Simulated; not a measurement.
## Mg2P2O7, one structure, two calculations

Cell: an entry of the Crystallography Open Database (COD), its atoms then relaxed with PBE in this cell.

```cif
data_Mg2P2O7
_symmetry_space_group_name_H-M 'C2/m'
_symmetry_Int_Tables_number 12
_cell_length_a 6.4900
_cell_length_b 8.2800
_cell_length_c 4.5100
_cell_angle_alpha 90.000
_cell_angle_beta 104.080
_cell_angle_gamma 90.000
loop_
_atom_site_label
_atom_site_type_symbol
_atom_site_symmetry_multiplicity
_atom_site_Wyckoff_symbol
_atom_site_fract_x
_atom_site_fract_y
_atom_site_fract_z
Mg Mg 4 h 0.5000 0.8115 0.5000
P P 4 i 0.2201 0.0000 0.9060
O5 O 2 a 0.0000 0.0000 0.0000
O6 O 8 j 0.2266 0.1536 0.7195
O10 O 4 i 0.3828 0.0000 0.2150
```

One atom of each set is listed; the run and its k-mesh use a cell of 11 atoms with edges of 5.26, 5.26, 4.51 Å.

First run. Computed with an electronic-structure code: DFT, PBE, plane waves and PAW, scalar-relativistic, 420 eV cutoff, Γ-centred 4×4×5 k-points, Fermi–Dirac smearing 0.02 eV.

```json
{"site": "Mg", "V_zz (10²¹ V/m²)": "1.95", "η": "0.07"}
{"site": "P", "V_zz (10²¹ V/m²)": "6.64", "η": "0.04"}
{"site": "O5", "V_zz (10²¹ V/m²)": "15.65", "η": "0.08"}
{"site": "O6", "V_zz (10²¹ V/m²)": "9.28", "η": "0.44"}
{"site": "O10", "V_zz (10²¹ V/m²)": "9.60", "η": "0.37"}
```

Second run. The same atoms and settings, except that the functional is r2SCAN and the cutoff is 500 eV.

Problem. What does the second run give?

Solution. 

| site | V_zz | η | change of V_zz |
| --- | --- | --- | --- |
| Mg | 1.97 | 0.07 | +0.02 |
| P | 6.86 | 0.04 | +0.22 |
| O5 | 15.86 | 0.08 | +0.21 |
| O6 | 9.40 | 0.43 | +0.12 |
| O10 | 9.78 | 0.37 | +0.18 |

The largest change of V_zz is on P, from 6.64 to 6.86. In per cent, |V_zz| changes by +1 on Mg, +3 on P, +1 to +2 on O (all sites that start above 0.5).

The database positions were far from equilibrium, so the relaxed structure may not be the compound's real one.
For the first run: At this cell the principal stresses reach 5 GPa in size with PBE, which can matter for small gradients.
For the second run: The largest force is 0.5 eV/Å, so the atoms aren't at the calculated equilibrium and relaxing them would move these values.

Of two timed runs behind this (inputs of 11 atoms), the shorter took 56 s of wall time and the longer 75 s, on one thread of Arm Neoverse N1. Launch command: `dft run input.yaml --threads 1 --pin off --max-ram 2560MiB --backend cpu --events-out ev --progress --plain --runs-dir out`. The hosts were shared, so the times are rough. The program was a development build.
